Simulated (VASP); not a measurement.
# C3N4 (P-43m) in VASP: notebook, part 2 of 2

VASP 6.6.1. Earlier steps stand in the parts before.

**4. Optical spectrum, PBE+rVV10**

Input file INCAR:

```
ALGO = Fast
BPARAM = 10.0
CPARAM = 0.0093
CSHIFT = 0.1
EDIFF = 1E-6
ENCUT = 400
GGA = PE
ISIF = 2
ISMEAR = 0
IVDW_NL = 2
LASPH = T
LCHARG = F
LOPTICS = T
LREAL = F
LUSE_VDW = T
LWAVE = F
NBANDS = 48
NEDOS = 2000
NELM = 100
PREC = Accurate
SIGMA = 0.01
```

Input file C3N4.cif:

```cif
data_C3N4
_cell_length_a 3.45676500
_cell_length_b 3.45676500
_cell_length_c 3.45676500
_cell_angle_alpha 90.00000000
_cell_angle_beta 90.00000000
_cell_angle_gamma 90.00000000
_space_group_name_H-M_alt 'P-43m'
_space_group_name_Hall 'P -4 2 3'
_space_group_IT_number 215
loop_
_space_group_symop_operation_xyz
'x,y,z'
'y,-x,-z'
'-x,-y,z'
'-y,x,-z'
'x,-y,-z'
'y,x,z'
'-x,y,-z'
'-y,-x,z'
'z,x,y'
'-z,y,-x'
'z,-x,-y'
'-z,-y,x'
'-z,x,-y'
'z,y,x'
'-z,-x,y'
'z,-y,-x'
'y,z,x'
'-x,-z,y'
'-y,z,-x'
'x,-z,-y'
'-y,-z,x'
'x,z,y'
'y,-z,-x'
'-x,z,-y'
loop_
_atom_site_label
_atom_site_type_symbol
_atom_site_symmetry_multiplicity
_atom_site_Wyckoff_symbol
_atom_site_fract_x
_atom_site_fract_y
_atom_site_fract_z
_atom_site_occupancy
N1 N 4 e 0.7543130000 0.2456870000 0.2456870000 1
C1 C 3 d 0.0000000000 0.5000000000 0.0000000000 1
```

Input file KPOINTS:

```
k-points
0
Gamma
  8 8 8
```

Input file POSCAR:

```
N  C 
 1.0000000000000000
     3.4567649999999999    0.0000000000000000    0.0000000000000000
     0.0000000000000000    3.4567649999999999    0.0000000000000000
     0.0000000000000000    0.0000000000000000    3.4567649999999999
 N   C  
   4   3
Cartesian
  2.6074827774450000  0.8492822225550001  0.8492822225550001
  0.8492822225550001  0.8492822225550000  2.6074827774450000
  0.8492822225550000  2.6074827774450000  0.8492822225550001
  2.6074827774450000  2.6074827774450000  2.6074827774450000
  0.0000000000000000  1.7283824999999999  0.0000000000000000
  1.7283824999999999  0.0000000000000000  0.0000000000000000
  0.0000000000000000  0.0000000000000000  1.7283824999999999
```

Potentials or basis: VASP PAW PBE potentials, release 64 (N_s, C_s).

Run with:

```console
> ase convert -i cif -o vasp C3N4.cif POSCAR
> cat potpaw_PBE.64/N_s/POTCAR potpaw_PBE.64/C_s/POTCAR > POTCAR
> mpirun -np 1 vasp_std > vasp.out
```

OUTCAR:

```text
BPARAM = 10.0
   EDIFF = 1E-6
   ENCUT = 400
   GGA = PE
   ISIF = 2
   ISMEAR = 0
   IVDW_NL = 2
   LASPH = T
   LREAL = F
   NELM = 100
   PREC = Accurate

 ion  position               nearest neighbor table
   1  0.754  0.246  0.246-   5 1.49   6 1.49   7 1.49
   2  0.246  0.246  0.754-   5 1.49   6 1.49   7 1.49
   3  0.246  0.754  0.246-   5 1.49   6 1.49   7 1.49
   4  0.754  0.754  0.754-   5 1.49   6 1.49   7 1.49
   5  0.000  0.500  0.000-   1 1.49   2 1.49   3 1.49   4 1.49
   6  0.500  0.000  0.000-   1 1.49   2 1.49   3 1.49   4 1.49
   7  0.000  0.000  0.500-   1 1.49   2 1.49   3 1.49   4 1.49

  LATTYP: Found a simple cubic cell.
 ALAT       =     3.4567650000

  Lattice vectors:

 A1 = (   3.4567650000,   0.0000000000,   0.0000000000)
 A2 = (   0.0000000000,   3.4567650000,   0.0000000000)
 A3 = (   0.0000000000,   0.0000000000,   3.4567650000)

Analysis of symmetry for initial positions (statically):
=====================================================================
 Subroutine PRICEL returns:
 Original cell was already a primitive cell.

 Routine SETGRP: Setting up the symmetry group for a
 simple cubic supercell.

 Subroutine GETGRP returns: Found 24 space group operations
 (whereof 24 operations were pure point group operations)
 out of a pool of 48 trial point group operations.

The static configuration has the point symmetry T_d .

Analysis of symmetry for dynamics (positions and initial velocities):
=====================================================================
 Subroutine PRICEL returns:
 Original cell was already a primitive cell.

 Routine SETGRP: Setting up the symmetry group for a
 simple cubic supercell.

 Subroutine GETGRP returns: Found 24 space group operations
 (whereof 24 operations were pure point group operations)
 out of a pool of 48 trial point group operations.

The dynamic configuration has the point symmetry T_d .

 Subroutine INISYM returns: Found 24 space group operations
 (whereof 24 operations are pure point group operations),
 and found     1 'primitive' translations

----------------------------------------------------------------------------------------

[... 158 lines left out ...]
 cond. band min:      13.1537570467   @ k =   0.0000   0.0000   0.0000
 fundamental gap:      2.4395090965
 Fermi energy:        10.7818389806

 k-point     1 :       0.0000    0.0000    0.0000
  band No.  band energies     occupation
      1     -14.0080      2.00000
      2      -6.5354      2.00000
      3      -6.5354      2.00000
      4      -6.5354      2.00000
      5      -4.4205      2.00000
      6      -4.4205      2.00000
[... 733 lines left out ...]
     27      22.4210      0.00000
     28      22.8003      0.00000

 [... further k-points ...]

 [bands above 28 left out]

------------------------ aborting loop because EDIFF is reached ----------------------------------------

  FORCE on cell =-STRESS in cart. coord.  units (eV):
  Direction    XX          YY          ZZ          XY          YZ          ZX
  --------------------------------------------------------------------------------------
  -------------------------------------------------------------------------------------
  Total        0.1261239      0.1261239      0.1261239     -0.0000000      0.0000000     -0.0000000
  in kB        4.8921346      4.8921346      4.8921346     -0.0000000      0.0000000     -0.0000000
  external PRESSURE =       4.8921346 kB  Pullay stress =       0.0000000 kB

 VOLUME and BASIS-vectors are now :
 -----------------------------------------------------------------------------
  energy-cutoff  :      400.00
  volume of cell :       41.31
      direct lattice vectors                 reciprocal lattice vectors
     3.456765000  0.000000000  0.000000000     0.289287817  0.000000000  0.000000000
     0.000000000  3.456765000  0.000000000     0.000000000  0.289287817  0.000000000
     0.000000000  0.000000000  3.456765000     0.000000000  0.000000000  0.289287817

 POSITION                                       TOTAL-FORCE (eV/Angst)
 -----------------------------------------------------------------------------------
      2.60748      0.84928      0.84928        -0.047178      0.047178      0.047178
      0.84928      0.84928      2.60748         0.047178      0.047178     -0.047178
      0.84928      2.60748      0.84928         0.047178     -0.047178      0.047178
      2.60748      2.60748      2.60748        -0.047178     -0.047178     -0.047178
      0.00000      1.72838      0.00000        -0.000000      0.000000     -0.000000
      1.72838      0.00000      0.00000        -0.000000     -0.000000     -0.000000
      0.00000      0.00000      1.72838        -0.000000      0.000000      0.000000
 -----------------------------------------------------------------------------------
    total drift:                                0.000000      0.000000      0.000000

  FREE ENERGIE OF THE ION-ELECTRON SYSTEM (eV)
  ---------------------------------------------------
  free  energy   TOTEN  =       -55.2498213841 eV

  energy  without entropy=      -55.2498213841  energy(sigma->0) =      -55.24982138

 electrical conductivity sigma (Mega S m-1) (frequency dependency in vasprun.xml)
  --------------------------------------------------------------------------------------
       0.000      -0.000       0.000
       0.000       0.000       0.000
       0.000       0.000       0.000

  frequency dependent IMAGINARY DIELECTRIC FUNCTION (independent particle, no local field effects) density-density
     E(ev)      X         Y         Z        XY        YZ        ZX
  --------------------------------------------------------------------------------------------------------------
     0.00000     0.00000     0.00000     0.00000     0.00000     0.00000     0.00000
     0.77578     0.00970     0.00970     0.00970    -0.00000    -0.00000     0.00000
     1.55155     0.02373     0.02373     0.02373    -0.00000    -0.00000     0.00000
     2.32733     0.11248     0.11248     0.11248    -0.00000    -0.00000     0.00000
     3.10310     0.35909     0.35909     0.35909    -0.00000    -0.00000    -0.00000
     3.87888     0.49323     0.49323     0.49323    -0.00000    -0.00000     0.00000
[... 92 lines left out ...]
    76.02596     0.00047     0.00047     0.00047     0.00000    -0.00000    -0.00000
    76.80173     0.00045     0.00045     0.00045     0.00000    -0.00000    -0.00000

  frequency dependent      REAL DIELECTRIC FUNCTION (independent particle, no local field effects) density-density
     E(ev)        X           Y           Z          XY          YZ          ZX
  --------------------------------------------------------------------------------------------------------------
     0.00000     5.49570     5.49570     5.49570    -0.00000    -0.00000     0.00000
     0.77578     5.53230     5.53230     5.53230    -0.00000    -0.00000     0.00000
     1.55155     5.65605     5.65605     5.65605    -0.00000    -0.00000     0.00000
     2.32733     5.97746     5.97746     5.97746    -0.00000    -0.00000     0.00000
     3.10310     6.28575     6.28575     6.28575    -0.00000    -0.00000     0.00000
     3.87888     6.23319     6.23319     6.23319    -0.00000    -0.00000     0.00000
[... 92 lines left out ...]
    76.02596     0.84014     0.84014     0.84014     0.00000     0.00000    -0.00000
    76.80173     0.84372     0.84372     0.84372     0.00000     0.00000    -0.00000

  frequency dependent IMAGINARY DIELECTRIC FUNCTION (independent particle, no local field effects) current-current
     E(ev)      X         Y         Z        XY        YZ        ZX
  --------------------------------------------------------------------------------------------------------------
     0.00000    23.17792    23.17792    23.17792    -0.00000    -0.00000     0.00000
     0.77578     1.17798     1.17798     1.17798    -0.00000    -0.00000     0.00000
     1.55155     0.62380     0.62380     0.62380    -0.00000    -0.00000     0.00000
     2.32733     0.53982     0.53982     0.53982    -0.00000    -0.00000     0.00000
     3.10310     0.69949     0.69949     0.69949    -0.00000    -0.00000     0.00000
     3.87888     0.76283     0.76283     0.76283    -0.00000    -0.00000     0.00000
[... 92 lines left out ...]
    76.02596     0.00005     0.00005     0.00005     0.00000     0.00000    -0.00000
    76.80173     0.00005     0.00005     0.00005     0.00000     0.00000    -0.00000

  frequency dependent      REAL DIELECTRIC FUNCTION (independent particle, no local field effects) current-current
     E(ev)        X           Y           Z          XY          YZ          ZX
  --------------------------------------------------------------------------------------------------------------
     0.00000     5.49275     5.49275     5.49275     0.00000     0.00000     0.00000
     0.77578     5.52912     5.52912     5.52912     0.00000     0.00000     0.00000
     1.55155     5.65223     5.65223     5.65223     0.00000     0.00000     0.00000
     2.32733     5.96661     5.96661     5.96661     0.00000     0.00000     0.00000
     3.10310     6.26172     6.26172     6.26172     0.00000     0.00000     0.00000
     3.87888     6.20729     6.20729     6.20729     0.00000     0.00000     0.00000
[... 92 lines left out ...]
    76.02596     0.84014     0.84014     0.84014    -0.00000    -0.00000    -0.00000
    76.80173     0.84373     0.84373     0.84373    -0.00000    -0.00000    -0.00000
```

Run time: 36 s. Hardware: 1 thread of Intel Xeon 6975P-C (Granite Rapids), shared host; peak memory 0.25 GiB.

What came out:

- Free energy: -55.2498 eV
- Pressure: 0.5 GPa
- Largest force: 0.082 eV/Å
- Band gap on the k mesh: 2.44 eV, direct

Forces in eV/Å, atoms in the order of the input:
```
N   -0.047  0.047  0.047
N    0.047  0.047 -0.047
N    0.047 -0.047  0.047
N   -0.047 -0.047 -0.047
C    0.000  0.000  0.000
C    0.000  0.000  0.000
C    0.000  0.000  0.000
```

Dielectric function (mean over the directions given):
| energy (eV) | real part | imaginary part |
| --- | --- | --- |
| 0.31 | 5.50 | 0.00 |
| 1.32 | 5.61 | 0.02 |
| 2.33 | 5.98 | 0.11 |
| 3.34 | 6.43 | 0.85 |
| 4.42 | 6.32 | 0.91 |
| 5.43 | 5.88 | 1.11 |
| 6.44 | 7.25 | 1.65 |
| 7.53 | 8.50 | 2.98 |
| 8.53 | 8.59 | 5.45 |
| 9.54 | 7.75 | 6.96 |
| 10.63 | 6.86 | 7.38 |
| 11.64 | 4.88 | 8.26 |
| 12.65 | -0.72 | 10.33 |
| 13.73 | -0.45 | 4.96 |
| 14.74 | -2.40 | 4.41 |
| 15.75 | -0.77 | 3.72 |
| 16.83 | -2.62 | 4.64 |
| 17.84 | -1.78 | 2.91 |
| 18.85 | -1.73 | 2.41 |
| 19.94 | -1.36 | 1.45 |

Caveat: spectra need much finer meshes, so this one isn't converged; independent-particle spectra lack excitons. A k mesh can miss the band edges.

**5. Overview**

```csv
task,level,potentials or basis,cell,cutoff (eV),smearing,gap on the mesh (eV),pressure (GPa),largest force (eV/Å)
density of states,rSCAN+D4,"VASP PAW PBE potentials, release 64 (N, C)",as given,520,gaussian 0.05 eV,2.91,-9.9,0.16
dielectric tensor,PBEsol+rVV10,"VASP PAW PBE potentials, release 64 (N, C)",volume scaled by 0.96,520,tetrahedron,2.44,-,-
optical spectrum,PBE+rVV10,"VASP PAW PBE potentials, release 64 (N_s, C_s)",as given,400,gaussian 0.01 eV,2.44,0.5,0.08
```

Alike in all rows: no spin polarisation; k mesh 8 × 8 × 8.

Caveats: the PAW data sets were made with another functional, which shifts forces and pressure a little (some runs); spectra need much finer meshes, so this one isn't converged (some runs); independent-particle spectra lack excitons (some runs).

Total energies depend on the potentials used, so only differences within one code and one set of settings carry meaning.
